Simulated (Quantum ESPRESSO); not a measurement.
InRh under changes of volume

One of the cells (16.323 Å³/atom); the others are scaled copies at fixed shape and fractional positions:

```xyz
2
Lattice="3.1960 0.0000 0.0000 0.0000 3.1960 0.0000 0.0000 0.0000 3.1960" Properties=species:S:1:pos:R:3 pbc="T T T"
In    1.5980    1.5980    1.5980
Rh    0.0000    0.0000    0.0000
```

| Item | Value |
| --- | --- |
| Program | Quantum ESPRESSO 7.5 |
| Functional | PBEsol |
| Potentials or basis | GBRV 1.5 PBEsol |
| Cutoff | 762 eV |
| Density cutoff | 6095 eV |
| k mesh | 8 × 8 × 8 |
| Occupations | fermi-dirac, width 0.05 eV |
| Spin | no spin polarisation |

| volume (Å³/atom) | energy over the lowest point (meV/atom) | pressure (GPa) |
| --- | --- | --- |
| 15.343 | 24.73 | 10.2 |
| 15.670 | 8.15 | 5.7 |
| 15.996 | 0.23 | 1.7 |
| 16.323 | 0.00 | -1.8 |
| 16.649 | 6.57 | -4.9 |
| 16.976 | ? | ? |
| 17.302 | 37.02 | -10.1 |

Question: What does the run at 16.976 Å³/atom give?

Answer: Energy over the lowest point 19.15 meV/atom; pressure -7.7 GPa.

Worked out: A Birch-Murnaghan fit of order 3 (a polynomial in V^(-2/3)) to the other rows has its minimum at 16.17 Å³/atom with B0 = V·E''(V) = 175 GPa and B' = 5.0. It gives 19.15 meV/atom at 16.976 Å³/atom, against the run's 19.15, and -dE/dV = -7.5 GPa, against -7.7.

Energies are extrapolated to zero smearing.

Run times: 7 timed runs behind this (PBEsol single point; inputs of 2 atoms) needed 22 to 25 s of wall time each (median 24 s), on 2 MPI ranks of Arm Neoverse N1. Launch command: `OMP_NUM_THREADS=1 mpirun -n 2 pw.x -nk 2 -in pw.in > pw.out`. The hosts were shared with other jobs, which can slow a run.
